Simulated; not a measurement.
¹¹⁹Sn Mössbauer parameters in SnH4Cl2O2

Cell: a Materials Project structure (computed, not necessarily an observed phase).

```cif
data_SnH4Cl2O2
_symmetry_space_group_name_H-M 'P2_1/c'
_symmetry_Int_Tables_number 14
_cell_length_a 9.2493
_cell_length_b 7.2235
_cell_length_c 8.9985
_cell_angle_alpha 90.000
_cell_angle_beta 114.213
_cell_angle_gamma 90.000
loop_
_atom_site_label
_atom_site_type_symbol
_atom_site_symmetry_multiplicity
_atom_site_Wyckoff_symbol
_atom_site_fract_x
_atom_site_fract_y
_atom_site_fract_z
Sn Sn 4 e 0.6201 0.2448 0.9654
H5 H 4 e 0.8984 0.4698 0.0944
H9 H 4 e 0.9503 0.2993 0.0148
H13 H 4 e 0.0095 0.2487 0.7948
H17 H 4 e 0.1564 0.2087 0.9620
Cl21 Cl 4 e 0.7172 0.0084 0.8156
Cl25 Cl 4 e 0.6924 0.9980 0.1963
O29 O 4 e 0.8935 0.3308 0.0862
O33 O 4 e 0.0677 0.2957 0.9077
```

One atom of each set is listed.

The numbers come from a DFT calculation (PBE, plane waves and PAW, scalar-relativistic, 420 eV cutoff, Γ-centred 3×3×3 k-points, Fermi–Dirac smearing 0.02 eV).

Isomer shifts (against SnO₂) follow from the electron density at the nucleus, δ = α(ρ − ρ₀), with α = 0.099 mm s⁻¹ a₀³ and ρ₀ = 183191.44 a₀⁻³ from a line fitted to 8 measured compounds at this level of theory (rms miss 0.12 mm/s). ΔE_Q = ½eQV_zz(1 + η²/3)^½ with Q = -0.132 b for the 23.9 keV state.

Task: What would the ¹¹⁹Sn spectrum's parameters be?

Result: 

```
site  atoms                                                   first shell  ρ − ρ₀ (a₀⁻³)  δ (mm/s)  ΔE_Q (mm/s)     η
  Sn      4  1 O at 2.39 Å, 2 Cl at 2.56–2.61 Å; also 2 Cl at 3.18–3.33 Å           38.3      3.79         1.37  0.56
```

The shift of Sn is typical of Sn(II), and the large splitting points to a stereochemically active lone pair.

The largest force is 0.4 eV/Å, so the atoms aren't at the calculated equilibrium and relaxing them would move these values. Without spin–orbit coupling (the program notes it for Sn) the gradients can shift by some per cent, and by up to a factor of two, as the program warns. Shifts outside the range of the fitted compounds (-0.5 to 3.2 mm/s for Sn) are extrapolations.

The run took 81 s of wall time (81 s of CPU time) and 1.1 GiB at its peak, on 1 thread of Arm Neoverse V2 (aarch64; 8 cores open to the job, memory cap 2.5 GiB, no GPU), a shared host with a load of 0.6 a core.
